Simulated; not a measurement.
# Ag2HgI4: the cell at several levels of theory, part 2 of 2

Plane waves. The steps go on from the part before.

## 3. r2SCAN: cell and atoms

It starts from the cell of step 2.

input.yaml

```yaml
crystal:
  lattice:
    - [-3.2652960664, 3.2652960664, 6.5794263173]
    - [3.2652960664, -3.2652960664, 6.5794263173]
    - [3.2652960664, 3.2652960664, -6.5794263173]
  atoms:
    - { symbol: Ag, position: [0.5, 0.5, 0.0] }
    - { symbol: Ag, position: [0.75, 0.25, 0.5] }
    - { symbol: Hg, position: [0.0, 0.0, 0.0] }
    - { symbol: I, position: [0.371674713, 0.388302455, 0.5008902176] }
    - { symbol: I, position: [0.611697545, 0.1125877626, 0.983372258] }
    - { symbol: I, position: [0.8874122374, 0.8707844954, 0.4991097824] }
    - { symbol: I, position: [0.1292155046, 0.628325287, 0.016627742] }
kpoints:
  mp_grid: { grid: [6, 6, 6] }
hamiltonian:
  xc: r2scan
scf:
  occupations: { method: fermi_dirac, width: 0.02 }
relax:
  f_tol: 0.005
  cell: {}
output:
  write_density: true
  write_potential: true
  elf: true
  volumetric_format: npy
```

Command:

```console
$ dft run input.yaml --threads 2 --pin off --max-ram 18432MiB --backend cpu --events-out ev --progress --plain --runs-dir out
```

Output:

```text
Engine: dft, x86_64-unknown-linux-gnu
Pseudopotentials: kind: paw
Pseudopotential: Ag, paw, valence charge 19, recommended cutoff 500 eV (meta_gga), Ag.paw
Pseudopotential: Hg, paw, valence charge 20, recommended cutoff 500 eV (meta_gga), Hg.paw
Pseudopotential: I, paw, valence charge 17, recommended cutoff 500 eV (meta_gga), I.paw
Functional definition: r2SCAN
  parameter k0 = 0.174
  parameter k1 = 0.065
  parameter a1 = 4.9479
  exchange = r2scan_x(k0 = k0, k1 = k1, a1 = a1)
  correlation = r2scan_c
Crystal: 7 atoms, lattice volume = 280.604 Å³
Basis set: ecut = 500 eV, 7115 PW (Γ), exchange–correlation on 240×240×240 points (64 copies of the dense FFT grid, shifted against one another)
Bands: 76, of which v1, the nominal top of the filled ones, is band 63 counted from 1 (62 counted from 0)
Symmetry: 4 space group operations
Space group: I-4 (ITA 82), of the structure as read, at distance tolerance 6.5e-5 Å
k-points: 36 of 216 (time reversal used)
Non-local potential: Ag, projectors of the file, l = 0: 3, l = 1: 2, l = 2: 2, l = 3: 1
Non-local potential: Hg, projectors of the file, l = 0: 3, l = 1: 2, l = 2: 2, l = 3: 1
Non-local potential: I, projectors of the file, l = 0: 2, l = 1: 2, l = 2: 2, l = 3: 2
PAW form: soft (Blöchl's): semilocal exchange-correlation on the pseudo side does not see the compensation charge
PAW frozen core: Ag, regenerated for the run's functional (the file was generated under x = pbe(κ = 0.804, μ = 0.2195149727645171), c = pbe(β = 0.06672455060314922))
PAW frozen core: Hg, regenerated for the run's functional (the file was generated under x = pbe(κ = 0.804, μ = 0.2195149727645171), c = pbe(β = 0.06672455060314922))
PAW frozen core: I, regenerated for the run's functional (the file was generated under x = pbe(κ = 0.804, μ = 0.2195149727645171), c = pbe(β = 0.06672455060314922))
PAW one-centre angular grid: Ag, 590 points (default); XC on 160 Gauss nodes
PAW one-centre angular grid: Hg, 590 points (default); XC on 160 Gauss nodes
PAW one-centre angular grid: I, 590 points (default); XC on 160 Gauss nodes
Initial density: superposition of atomic densities (neutral atoms: chi_scale 0, normalization atom), corrected by the library's trained network
Initial wavefunctions: pseudopotential atomic-orbital guess
Functional: x = r2scan, c = r2scan; τ floored in thin density (d = 2e-4 eV/Å³)
SCF iter   1: F=—  HF=-59150.134358 eV  |F-HF|=—  |Δ(HF+E_count)|=         —  Δρ=5.34e-3  dr2=6.60e-2  dr2_τ=3.04e-2  ethr=1.77e-3  ⟨swp⟩=7.5  Hψ=11533  notcnv=0  defer=28
preconditioner: auto → Resta (q_TF=auto, 2.387 Å⁻¹)  ε∞=3.9  [insulator: Δε(μ)=1.544 eV  Ē_g=10.338 eV  σ=0.020 eV  W_gap=1.00  n_scr=68 (ndim 8)  ℏωp=17.5 eV  f_vac=0.251  D(μ)=0.00/eV (n_scr^D=0)  ε∞_Penn≈3.9]
SCF iter   2: F=—  HF=-59150.133757 eV  |F-HF|=—  |Δ(HF+E_count)|=   6.01e-4  Δρ=2.42e-3  dr2=7.56e-3  dr2_τ=2.06e-3  ethr=5.24e-5  ⟨swp⟩=3.0  Hψ=4574  notcnv=0  defer=257
SCF iter   3: F=—  HF=-59150.135644 eV  |F-HF|=—  |Δ(HF+E_count)|=   1.89e-3  Δρ=9.87e-4  dr2=1.91e-3  dr2_τ=1.08e-4  ethr=6.00e-6  ⟨swp⟩=2.1  Hψ=3893  notcnv=0  defer=257
SCF iter   4: F=—  HF=-59150.136238 eV  |F-HF|=—  |Δ(HF+E_count)|=   5.93e-4  Δρ=2.00e-4  dr2=1.86e-4  dr2_τ=1.51e-5  ethr=1.52e-6  ⟨swp⟩=2.0  Hψ=3319  notcnv=0  defer=257
SCF iter   5: F=—  HF=-59150.136297 eV  |F-HF|=—  |Δ(HF+E_count)|=   5.89e-5  Δρ=7.42e-5  dr2=1.94e-5  dr2_τ=8.59e-7  ethr=1.48e-7  ⟨swp⟩=2.0  Hψ=3489  notcnv=0  defer=257
SCF iter   6: F=—  HF=-59150.136070 eV  |F-HF|=—  |Δ(HF+E_count)|=   2.27e-4  Δρ=1.89e-5  dr2=1.52e-6  dr2_τ=1.02e-7  ethr=1.54e-8  ⟨swp⟩=2.0  Hψ=3595  notcnv=0  defer=257
SCF iter   7: F=—  HF=-59150.136071 eV  |F-HF|=—  |Δ(HF+E_count)|=   1.02e-6  Δρ=7.19e-6  dr2=1.83e-7  dr2_τ=1.15e-8  ethr=1.21e-9  ⟨swp⟩=2.0  Hψ=4639  notcnv=0  defer=257
SCF iter   8: F=-59150.136071 eV  HF=-59150.136071 eV  |F-HF|=1.99e-9  |Δ(HF+E_count)|=   1.09e-7  Δρ=2.10e-6  dr2=1.37e-8  dr2_τ=1.16e-9  ethr=7.94e-11  ⟨swp⟩=9.0  Hψ=16365  notcnv=0
SCF 1 converged in 8 iterations: F = -59150.136071 eV  dr2 = 1.37e-8
relax step   1: F+E_penalty+E_count = -59150.13607110 eV  Δ(F+E_penalty+E_count) = +0.000e0 eV  max|allowed force component| = 5.799e-2 eV/Å  Δτ_max = 0.0000 Å  P = -0.769 GPa  Ω = 280.604 Å³  (8 SCF iters, dr2 threshold 1.00e-7 eV, accepted)
Crystal: 7 atoms, lattice volume = 268.729 Å³
Basis set: ecut = 500 eV, 6851 PW (Γ), exchange–correlation on 240×240×240 points (64 copies of the dense FFT grid, shifted against one another)
Initial density: handed on by an earlier stage of this run
Initial wavefunctions: those handed on with the density
iter 1 solved again at ethr=3.55e-5 eV; its pass at ethr=3.10e-3 eV (dr2=4.48e-2 eV) is discarded
SCF iter   1: F=—  HF=-59150.015809 eV  |F-HF|=—  |Δ(HF+E_count)|=         —  Δρ=2.81e-3  dr2=4.43e-2  dr2_τ=2.19e-1  ethr=3.55e-5  ⟨swp⟩=3.9  Hψ=13030  notcnv=0
preconditioner: auto → Resta (q_TF=auto, 2.405 Å⁻¹)  ε∞=3.9  [insulator: Δε(μ)=1.571 eV  Ē_g=10.441 eV  σ=0.020 eV  W_gap=1.00  n_scr=68 (ndim 8)  ℏωp=17.8 eV  f_vac=0.225  D(μ)=0.00/eV (n_scr^D=0)  ε∞_Penn≈3.9]
SCF iter   2: F=—  HF=-59150.165228 eV  |F-HF|=—  |Δ(HF+E_count)|=   1.49e-1  Δρ=1.15e-3  dr2=4.41e-3  dr2_τ=1.66e-4  ethr=3.51e-5  ⟨swp⟩=4.3  Hψ=6317  notcnv=0
SCF iter   3: F=—  HF=-59150.165176 eV  |F-HF|=—  |Δ(HF+E_count)|=   5.25e-5  Δρ=5.71e-4  dr2=4.80e-4  dr2_τ=5.20e-5  ethr=3.50e-6  ⟨swp⟩=2.1  Hψ=4754  notcnv=0
SCF iter   4: F=—  HF=-59150.164978 eV  |F-HF|=—  |Δ(HF+E_count)|=   1.98e-4  Δρ=2.37e-4  dr2=1.06e-4  dr2_τ=3.83e-6  ethr=3.81e-7  ⟨swp⟩=2.0  Hψ=4788  notcnv=0
SCF iter   5: F=—  HF=-59150.165030 eV  |F-HF|=—  |Δ(HF+E_count)|=   5.23e-5  Δρ=5.17e-5  dr2=1.02e-5  dr2_τ=3.21e-7  ethr=8.44e-8  ⟨swp⟩=2.0  Hψ=3852  notcnv=0
SCF iter   6: F=—  HF=-59150.165035 eV  |F-HF|=—  |Δ(HF+E_count)|=   4.98e-6  Δρ=1.89e-5  dr2=1.28e-6  dr2_τ=5.62e-8  ethr=8.12e-9  ⟨swp⟩=2.0  Hψ=3852  notcnv=0
SCF iter   7: F=-59150.165036 eV  HF=-59150.165036 eV  |F-HF|=8.34e-9  |Δ(HF+E_count)|=   9.29e-7  Δρ=7.15e-6  dr2=1.17e-7  dr2_τ=1.16e-8  ethr=5.56e-10  ⟨swp⟩=11.0  Hψ=17394  notcnv=0
SCF 2 converged in 7 iterations: F = -59150.165036 eV  dr2 = 1.17e-7
relax step   2: F+E_penalty+E_count = -59150.16503589 eV  Δ(F+E_penalty+E_count) = -2.896e-2 eV  max|allowed force component| = 6.250e-2 eV/Å  Δτ_max = 0.0462 Å  P = +0.092 GPa  Ω = 268.729 Å³  energy of the carried Pulay correction = +2.274e-3 eV  (7 SCF iters, dr2 threshold 7.00e-7 eV, accepted)
Crystal: 7 atoms, lattice volume = 266.325 Å³
Basis set: ecut = 500 eV, 6715 PW (Γ), exchange–correlation on 240×240×240 points (64 copies of the dense FFT grid, shifted against one another)
iter 1 solved again at ethr=9.72e-6 eV; its pass at ethr=3.10e-3 eV (dr2=1.22e-2 eV) is discarded
SCF iter   1: F=—  HF=-59150.158406 eV  |F-HF|=—  |Δ(HF+E_count)|=         —  Δρ=1.69e-3  dr2=1.30e-2  dr2_τ=4.03e-2  ethr=9.72e-6  ⟨swp⟩=3.4  Hψ=12777  notcnv=0
preconditioner: auto → Resta (q_TF=auto, 2.408 Å⁻¹)  ε∞=4.0  [insulator: Δε(μ)=1.552 eV  Ē_g=10.411 eV  σ=0.020 eV  W_gap=1.00  n_scr=68 (ndim 8)  ℏωp=17.9 eV  f_vac=0.217  D(μ)=0.00/eV (n_scr^D=0)  ε∞_Penn≈4.0]
SCF iter   2: F=—  HF=-59150.168738 eV  |F-HF|=—  |Δ(HF+E_count)|=   1.03e-2  Δρ=7.45e-4  dr2=1.20e-3  dr2_τ=4.34e-5  ethr=9.72e-6  ⟨swp⟩=3.4  Hψ=5212  notcnv=0
SCF iter   3: F=—  HF=-59150.168853 eV  |F-HF|=—  |Δ(HF+E_count)|=   1.15e-4  Δρ=2.95e-4  dr2=1.07e-4  dr2_τ=5.89e-6  ethr=9.55e-7  ⟨swp⟩=2.0  Hψ=5040  notcnv=0
SCF iter   4: F=—  HF=-59150.168654 eV  |F-HF|=—  |Δ(HF+E_count)|=   1.99e-4  Δρ=1.14e-4  dr2=2.61e-5  dr2_τ=1.49e-6  ethr=8.46e-8  ⟨swp⟩=2.0  Hψ=4788  notcnv=0
SCF iter   5: F=—  HF=-59150.168662 eV  |F-HF|=—  |Δ(HF+E_count)|=   7.64e-6  Δρ=2.36e-5  dr2=1.93e-6  dr2_τ=4.42e-8  ethr=2.07e-8  ⟨swp⟩=2.0  Hψ=3852  notcnv=0
SCF iter   6: F=-59150.168663 eV  HF=-59150.168663 eV  |F-HF|=1.23e-7  |Δ(HF+E_count)|=   1.39e-6  Δρ=7.37e-6  dr2=1.67e-7  dr2_τ=7.70e-9  ethr=1.94e-10  ⟨swp⟩=11.1  Hψ=17682  notcnv=0
SCF 3 converged in 6 iterations: F = -59150.168663 eV  dr2 = 1.67e-7
relax step   3: F+E_penalty+E_count = -59150.16866345 eV  Δ(F+E_penalty+E_count) = -3.628e-3 eV  max|allowed force component| = 1.866e-2 eV/Å  Δτ_max = 0.0357 Å  P = -0.000 GPa  Ω = 266.325 Å³  energy of the carried Pulay correction = +2.746e-3 eV  (6 SCF iters, dr2 threshold 2.44e-7 eV, accepted)
[... 12 lines left out ...]
relax step   4: F+E_penalty+E_count = -59150.16886741 eV  Δ(F+E_penalty+E_count) = -2.040e-4 eV  max|allowed force component| = 3.579e-3 eV/Å  Δτ_max = 0.0124 Å  P = -0.002 GPa  Ω = 267.431 Å³  energy of the carried Pulay correction = +2.528e-3 eV  (7 SCF iters, dr2 threshold 2.18e-8 eV, accepted)
Initial wavefunctions: pseudopotential atomic-orbital guess (no wavefunctions were taken with the density)
iter 1 solved again at ethr=4.82e-7 eV; its pass at ethr=3.10e-3 eV (dr2=6.08e-4 eV) is discarded
SCF iter   1: F=—  HF=-59150.166532 eV  |F-HF|=—  |Δ(HF+E_count)|=         —  Δρ=6.83e-5  dr2=1.61e-6  dr2_τ=1.33e-5  ethr=4.82e-7  ⟨swp⟩=4.0  Hψ=18752  notcnv=0
preconditioner: auto → Resta (q_TF=auto, 2.407 Å⁻¹)  ε∞=4.0  [insulator: Δε(μ)=1.588 eV  Ē_g=10.398 eV  σ=0.020 eV  W_gap=1.00  n_scr=68 (ndim 8)  ℏωp=17.9 eV  f_vac=0.221  D(μ)=0.00/eV (n_scr^D=0)  ε∞_Penn≈4.0]
SCF iter   2: F=—  HF=-59150.166634 eV  |F-HF|=—  |Δ(HF+E_count)|=   1.02e-4  Δρ=3.47e-5  dr2=3.96e-7  dr2_τ=3.68e-7  ethr=1.28e-9  ⟨swp⟩=2.4  Hψ=5030  notcnv=0
SCF iter   3: F=—  HF=-59150.166635 eV  |F-HF|=—  |Δ(HF+E_count)|=   9.94e-7  Δρ=4.87e-6  dr2=2.80e-8  dr2_τ=1.03e-8  ethr=3.14e-10  ⟨swp⟩=2.0  Hψ=4896  notcnv=0
SCF iter   4: F=—  HF=-59150.166635 eV  |F-HF|=—  |Δ(HF+E_count)|=   6.23e-9  Δρ=8.82e-7  dr2=8.65e-10  dr2_τ=3.55e-10  ethr=2.23e-11  ⟨swp⟩=2.0  Hψ=4788  notcnv=0
SCF iter   5: F=-59150.166635 eV  HF=-59150.166635 eV  |F-HF|=7.28e-12  |Δ(HF+E_count)|=  9.17e-10  Δρ=1.55e-7  dr2=5.87e-11  dr2_τ=1.41e-11  ethr=1.00e-12  ⟨swp⟩=7.5  Hψ=15463  notcnv=0
SCF 5 converged in 5 iterations: F = -59150.166635 eV  dr2 = 5.87e-11
relax step   5: F+E_penalty+E_count = -59150.16663526 eV  Δ(F+E_penalty+E_count) = +2.232e-3 eV  max|allowed force component| = 3.521e-3 eV/Å  Δτ_max = 0.0000 Å  P = -0.009 GPa  Ω = 267.431 Å³  stress off target by 1.93e-2 GPa  SCF on the basis re-selected at this cell (its energy is not comparable with the rows above)  (5 SCF iters)
basis re-selected at this cell: Δ(F+E_penalty+E_count) = +2.232e-3 eV, ΔP = -0.007 GPa vs the last step (what re-selecting the basis moved, of the pressure what is left beyond the Pulay correction that the steps carried, after the strain that the cell walked since its last selection, with what the two solves' SCF thresholds leave and, on support functions, any second-order correction that the steps lacked; it is no measure of the basis error at this ecutwfc). This SCF's stress stands 1.93e-2 GPa from its target on what of the cell is left free (relax.cell.stress_tol is 5.00e-2 GPa) and its largest allowed force component is 3.52e-3 eV/Å (relax.f_tol is 5.00e-3 eV/Å): within both
SCF converged after 5 iterations
Free energy (F): -59150.166635 eV
Harris-Foulkes:  -59150.166635 eV  (|F-HF|=7.28e-12)
Internal energy: -59150.166635 eV  (E = F + TS)
E sigma→0 (E₀):  -59150.166635 eV
Fermi energy:    6.165001 eV
--- Per-component energies (eV) ---
  E_band       = -3057.175362
  E_kinetic    = 2411.566933
  E_local      = -19452.342225  (includes V_loc(G=0)·N_el)
  E_nonlocal   = -118.613773
  E_hartree    = 9205.253632
  E_xc         = -1042.413069
  E_vxc        = -1365.886546  (∫ρ·V_xc dr)
  E_paw        = -37176.662081  (= ΣΔE_a)
  E_vpaw       = -3032.914464  (= ΣTr[D̂ρ^β])
  E_aug_tail   = 0.000375  (compensation charges beyond the density's cutoff)
  E_vtau       = 90.507197  (kinetic-family band-sum trace: ∫τ·v_τ [+ j·A + Jᵃ·Aᵃ] dr)
  E_ewald      = -12976.081090
  E_core_change = -0.875337  (= ΣΔE_core)
  E_smearing   = -0.000000  (= −TS)
  E_closure    = 0.000000  (closes the sum)
  Σ components = -59150.166635   (vs F -59150.166635, Δ=0.00e0)
--- Forces (eV/Å), atoms counted from 1 ---
  atom   1  Ag     0.00000000     0.00000000    -0.00000000
  atom   2  Ag    -0.00000000     0.00000000     0.00000000
  atom   3  Hg    -0.00000000     0.00000000     0.00000000
  atom   4  I     -0.00194439    -0.00352109     0.00136452
  atom   5  I     -0.00352109     0.00194439    -0.00136452
  atom   6  I      0.00194439     0.00352109     0.00136452
  atom   7  I      0.00352109    -0.00194439    -0.00136452
  max |Σ_I F_I| component: 2.82e-17 eV/Å
--- Stress (GPa, compression-positive) ---
       -0.003959       0.000000      -0.000000
       -0.000000      -0.003959       0.000000
       -0.000000       0.000000      -0.019254
  P = ⅓ Tr σ = -0.0091 GPa (-0.091 kbar)
--- Band table (eV; the first three rows and the last of 36) ---
  k-point 0: bands = ["-111.1128", "-87.2258", "-87.2196", "-58.9841", "-58.9769", "-58.9769", "-49.9016", "-49.8889", "-49.8889", "-49.8808", "-49.8808", "-49.8666", "-39.9896", "-39.9895", "-39.9894", "-39.9894", "-39.9750", "-39.9750", "-39.9748", "-39.9748", "-39.9312", "-39.9312", "-39.9312", "-39.9312", "-39.8733", "-39.8732", "-39.8731", "-39.8731", "-39.8656", "-39.8655", "-39.8654", "-39.8654", "-7.3792", "-6.9297", "-6.9226", "-6.9226", "-1.1734", "-1.1734", "-1.1496", "-1.0581", "-1.0242", "0.5109", "1.6469", "1.9028", "1.9028", "1.9430", "1.9456", "2.3478", "2.3478", "2.4267", "2.4380", "2.6526", "2.7002", "3.1343", "3.3363", "3.3363", "3.4758", "3.9087", "3.9087", "4.0230", "5.3182", "5.3621", "5.3621", "6.9499", "9.2634", "9.6557", "10.2581", "11.0442", "11.0442", "12.0631", "12.0631", "12.2052", "12.9591", "13.1283", "13.1283", "13.1373"]
  k-point 1: bands = ["-111.1128", "-87.2258", "-87.2196", "-58.9841", "-58.9769", "-58.9769", "-49.9016", "-49.8889", "-49.8889", "-49.8808", "-49.8808", "-49.8666", "-39.9896", "-39.9895", "-39.9894", "-39.9894", "-39.9750", "-39.9750", "-39.9749", "-39.9748", "-39.9312", "-39.9312", "-39.9312", "-39.9312", "-39.8733", "-39.8732", "-39.8731", "-39.8731", "-39.8656", "-39.8655", "-39.8654", "-39.8654", "-7.3243", "-6.9545", "-6.9497", "-6.9297", "-1.1945", "-1.1741", "-1.1465", "-1.0523", "-1.0182", "0.5561", "1.6505", "1.8322", "1.8631", "1.8903", "2.0403", "2.2646", "2.3545", "2.3777", "2.5034", "2.6136", "2.6748", "2.8585", "3.3691", "3.5285", "3.6582", "3.9346", "4.0496", "4.3380", "4.7819", "5.1195", "5.3030", "7.4026", "9.3822", "9.9673", "10.4125", "11.0118", "11.2130", "11.5688", "12.1072", "12.4131", "12.4938", "12.9589", "13.3495", "14.1597"]
  k-point 2: bands = ["-111.1128", "-87.2258", "-87.2196", "-58.9841", "-58.9769", "-58.9769", "-49.9016", "-49.8889", "-49.8889", "-49.8808", "-49.8808", "-49.8666", "-39.9896", "-39.9894", "-39.9894", "-39.9894", "-39.9750", "-39.9749", "-39.9749", "-39.9749", "-39.9312", "-39.9312", "-39.9312", "-39.9312", "-39.8733", "-39.8732", "-39.8731", "-39.8731", "-39.8656", "-39.8655", "-39.8654", "-39.8654", "-7.1908", "-7.0164", "-7.0001", "-6.9541", "-1.2096", "-1.1750", "-1.1490", "-1.0437", "-1.0068", "0.5538", "1.6388", "1.7468", "1.8392", "1.8788", "2.0880", "2.1626", "2.1848", "2.3801", "2.4284", "2.5536", "2.6675", "2.7257", "3.4426", "3.6466", "3.9071", "4.3469", "4.4149", "4.4531", "4.6241", "4.7963", "5.1198", "7.5484", "9.4245", "9.8165", "10.8729", "11.2026", "11.4349", "11.7161", "12.2342", "12.4826", "12.7146", "12.8920", "13.3340", "13.4800"]
  k-point 35: bands = ["-111.1128", "-87.2258", "-87.2196", "-58.9841", "-58.9769", "-58.9769", "-49.9016", "-49.8889", "-49.8889", "-49.8808", "-49.8808", "-49.8666", "-39.9897", "-39.9894", "-39.9894", "-39.9894", "-39.9750", "-39.9749", "-39.9748", "-39.9748", "-39.9312", "-39.9312", "-39.9312", "-39.9312", "-39.8733", "-39.8733", "-39.8731", "-39.8731", "-39.8656", "-39.8655", "-39.8654", "-39.8654", "-7.1653", "-7.1583", "-6.9230", "-6.9230", "-1.1998", "-1.1854", "-1.1854", "-1.0591", "-1.0316", "0.4309", "1.6849", "1.7227", "1.9161", "1.9161", "2.0092", "2.1953", "2.1953", "2.5922", "2.6194", "2.7219", "3.0326", "3.2585", "3.4201", "3.5965", "3.5965", "4.1811", "4.3703", "4.4920", "4.4920", "4.6972", "4.6972", "7.5805", "9.4840", "9.6510", "9.6629", "9.6629", "10.0948", "10.9317", "12.0215", "12.9999", "12.9999", "13.2997", "14.0505", "14.2962"]
--- Relaxed structure (4 steps of the walk, 4 accepted, 1 SCFs on fresh bases) ---
  F+E_penalty+E_count = -59150.16663526 eV   max|allowed force component| = 3.521e-3 eV/Å   (the final SCF, on the basis selected at the relaxed cell)
  cell:  # Å, volume = 267.4308 Å³
    - [-3.2136242449135946, 3.2136242449135946, 6.473828280171319]
    - [3.2136242449135946, -3.2136242449135946, 6.473828280171319]
    - [3.2136242449135946, 3.2136242449135946, -6.473828280171319]
  atoms:
    - { symbol: Ag, position: [0.5000000000000001, 0.5000000000000001, -9.486798225408613e-20] }
    - { symbol: Ag, position: [0.7500000000000002, 0.25, 0.5000000000000001] }
    - { symbol: Hg, position: [-1.7005823363512345e-19, -1.1313744428267384e-19, -9.486798225408547e-20] }
    - { symbol: I, position: [0.3673929998017862, 0.3954772847596614, 0.49940376822058163] }
    - { symbol: I, position: [0.6045227152403385, 0.10392648346092023, 0.9719157150421248] }
    - { symbol: I, position: [0.8960735165390797, 0.8679892315812046, 0.5005962317794184] }
    - { symbol: I, position: [0.13201076841879547, 0.6326070001982138, 0.02808428495787521] }
```

Wall time 3.7 min (2 threads of AMD EPYC 7R13 (Zen 3), shared host); peak memory 1.8 GiB.

Ionic steps:

| step | energy change (meV/atom) | largest force (eV/Å) | pressure (GPa) | volume (Å³/atom) |
| --- | --- | --- | --- | --- |
| 1 | 0.0 | 0.0580 | -0.77 | 40.086 |
| 2 | -4.1 | 0.0625 | 0.09 | 38.390 |
| 3 | -4.7 | 0.0187 | 0.00 | 38.046 |
| 4 | -4.7 | 0.0036 | 0.00 | 38.204 |
| 5 | -4.4 | 0.0035 | -0.01 | 38.204 |

Step 5 solves the same cell on a plane-wave basis chosen anew, so the energy can jump there without a move.

The table lists every geometry solved, with passes on a fresh basis, whose energies don't compare exactly with the rows above.

```
                       before   after   change
                a (Å)   6.531   6.427  -1.58 %
                c (Å)  13.159  12.948  -1.60 %
     volume (Å³/atom)  40.086  38.204  -4.69 %
shortest distance (Å)   2.864   2.842  -0.78 %
          space group     I-4     I-4     same
```

The maps below are laid out on this run's own conventional cell (a, b, c = 6.427, 6.427, 12.948 Å).

Density in a lattice plane of the grid's cell (edges 6.43 and 12.95 Å, at 0.000 of the third edge), which holds Ag and Hg.

Ten even steps from ' ' (0.01 e/Å³) to '@' (21.03 e/Å³):
```
::                      
                        
                        
            ::          
          --@@--        
            ::          
                        
                        
::                      
@@--                  --
::                      
                        
                        
                        
                        
                        
                        
                        
::                      
%%--                  --
```
Columns run along the first of these edges and rows up along the second, over one cell in 12 and 20 even steps from the bottom left corner. Atoms in the plane (fractional): Ag at (0.00, 0.50), Ag at (0.50, 0.75), Hg at (0.00, 0.00).

ELF in the same plane.

Ten even steps from ' ' (0.00) to '@' (0.87):
```
++==::....      ....::==
::::::==--..  ..--==::::
  ..--==::......::==--..
    ......==**==......  
        ::**@@**::      
    ......==**==......  
  ..--==::......::==--..
....::==--..  ..--==::..
**==......      ......==
@@**::              ::**
**==....::      ::....==
....--****::  ::##**--..
  ..++####--  --####++..
    ::----..  ..----::  
                        
    --====..  ..==++--  
  ..++%%%%--  --%%%%++..
::::--****::  ::****--::
++==::::::      ::::::==
%%**--..          ..--**
```
Columns run along the first of these edges and rows up along the second, over one cell in 12 and 20 even steps from the bottom left corner. Atoms in the plane (fractional): Ag at (0.00, 0.50), Ag at (0.50, 0.75), Hg at (0.00, 0.00).

Both are smooth fields of the valence electrons: close to the nuclei they are not physical.

The highest ELF values outside the cores: 0.83 beside I, off the lines to its neighbours, 1.3 Å from I.

## 4. Results

This closing draws on all 2 parts.

| level | a (Å) | c (Å) | volume (Å³/atom) | space group | SCF geometries |
| --- | --- | --- | --- | --- | --- |
| PBE | 6.531 | 13.159 | 40.086 | I-4 | 7 |
| r2SCAN | 6.427 | 12.948 | 38.204 | I-4 | 5 |

**Reading.** The first relaxation changed the volume by +11.3 % from the start. r2SCAN gives the smallest cell and PBE the largest; they differ by 4.9 % in volume, a mean of 1.6 % in length.
